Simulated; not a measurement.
This session for a point defect in a supercell of NbC, space group Fm-3m with the DFT code, driven from Python holds a mistake.

The cells in order, each with its output:

```python
import dft as az
import numpy as np
from pymatgen.core import Lattice, Structure
from pymatgen.io.ase import AseAtomsAdaptor
```

```python
pmg_structure = Structure(
    Lattice([(0.0, 2.23455, 2.23455), (2.23455, 0.0, 2.23455), (2.23455, 2.23455, 0.0)]),
    ["Nb", "C"],
    [
        (0.0, 0.0, 0.0),
        (0.5, 0.5, 0.5),
    ],
)
crystal = az.Crystal.from_ase(AseAtomsAdaptor.get_atoms(pmg_structure))
host = crystal.supercell(2, 2, 2)
defective = host.substitution("Zr", at=(0.0, 0.0, 0.0), replaces="Nb")
```

```python
def prepare(structure):
    return (
        structure.calculation()
        .basis(16 * az.Ha)
        .kpoints(4, 4, 4, spacing=0.3)
        .occupations("methfessel_paxton", width=0.05)
        .functional(az.Functional.PBE)
        .band_table()
    )
```

```python
perfect = prepare(host).run(threads=1, pin="off").report
calc = prepare(defective).forces()
res = calc.run(threads=1, pin="off")
data = res.report

data["n_electrons"]
```

    Traceback (most recent call last):
      File "<cell 4>", line 1, in <module>
        perfect = prepare(host).run(threads=1, pin="off").report
                  ~~~~~~~^^^^^^
      File "<cell 3>", line 5, in prepare
        .kpoints(4, 4, 4, spacing=0.3)
         ~~~~~~~^^^^^^^^^^^^^^^^^^^^^^
      ...
    dft.errors.InputError: .kpoints(mesh=…, spacing=…): a call gives one of these, and each replaces what the others stated  [kpoints.mp_grid]

Find the fault and give the corrected session.

The fault: mesh divisions and a spacing exclude each other. Mended:

```diff
--- before
+++ after
@@
         .basis(16 * az.Ha)
-        .kpoints(4, 4, 4, spacing=0.3)
+        .kpoints(3, 3, 3)
         .occupations("methfessel_paxton", width=0.05)
```

Notebook, run cell by cell (the value of a cell's last expression is shown):

(earlier cells as before)

**Cell 3**
```python
def prepare(structure):
    return (
        structure.calculation()
        .basis(16 * az.Ha)
        .kpoints(3, 3, 3)
        .occupations("methfessel_paxton", width=0.05)
        .functional(az.Functional.PBE)
        .band_table()
    )
```

**Cell 4**
```python
perfect = prepare(host).run(threads=1, pin="off").report
calc = prepare(defective).forces()
res = calc.run(threads=1, pin="off")
data = res.report

data["n_electrons"]
```
Output:
```text
135.0
```

**Cell 5**
```python
data["kpoints_frac"][:4]
```
Output:
```text
[[0.0, 0.0, 0.0], [0.0, 0.0, 0.3333333333333333], [0.0, 0.3333333333333333, 0.3333333333333333],
 [0.0, 0.3333333333333333, -0.33333333333333337]]
```

**Cell 6**
```python
n_host, n_defect = len(perfect["lattice"]["sites"]), len(data["lattice"]["sites"])
print(f"perfect cell: {n_host} atoms, F = {perfect['free_energy_ev']:.4f} eV")
print(f"defect cell:  {n_defect} atoms, F = {data['free_energy_ev']:.4f} eV")
# chemical potentials are still to be added to this difference
print(f"difference {data['free_energy_ev'] - perfect['free_energy_ev']:.4f} eV (no chemical potentials)")
```
Output:
```text
perfect cell: 16 atoms, F = -38434.6562 eV
defect cell:  16 atoms, F = -38066.7030 eV
difference 367.9532 eV (no chemical potentials)
```

**Cell 7**
```python
pull = np.linalg.norm(data["forces_ev_ang"], axis=1)
for atom in np.argsort(-pull)[:5]:
    print(f"force on {res.lattice.sites[atom].symbol}{atom}: {pull[atom]:.3f} eV/A")
```
Output:
```text
force on C3: 0.675 eV/A
force on C5: 0.675 eV/A
force on C7: 0.675 eV/A
force on C11: 0.675 eV/A
force on C13: 0.675 eV/A
```

What to keep in mind:
- Absolute energies stand on the zero of these potentials, so only differences at equal settings mean something. A total without «per atom» is that of the cell as typed.
- The run is spin-unpolarised.
- For a metal this k-point mesh is coarse: on a finer one energies can move by several to tens of meV an atom and pressures by half a GPa or more, differences at one mesh by less.
- The atoms stand at ideal sites; relaxing them can change energy and levels by an eV or more.
- The difference holds no chemical potentials.
- Errors of mesh and smearing per atom add up over the supercell, so the energy can be off by tenths of an eV.
- The structure is a deposited one; some such entries were measured under pressure or heat, so a shift against it needn't be the functional's error alone.
- The supercell is small, so the defect meets its images and the energies aren't those of an isolated defect; a partly filled defect level may also lower its energy by spin or distortion. For a charged cell the difference holds no correction, alignment or term for the electrons' reservoir.
- Wall time of the script: 6.9 s on 1 thread of Arm Neoverse V2, with other jobs on the host, peak memory 0.59 GiB.
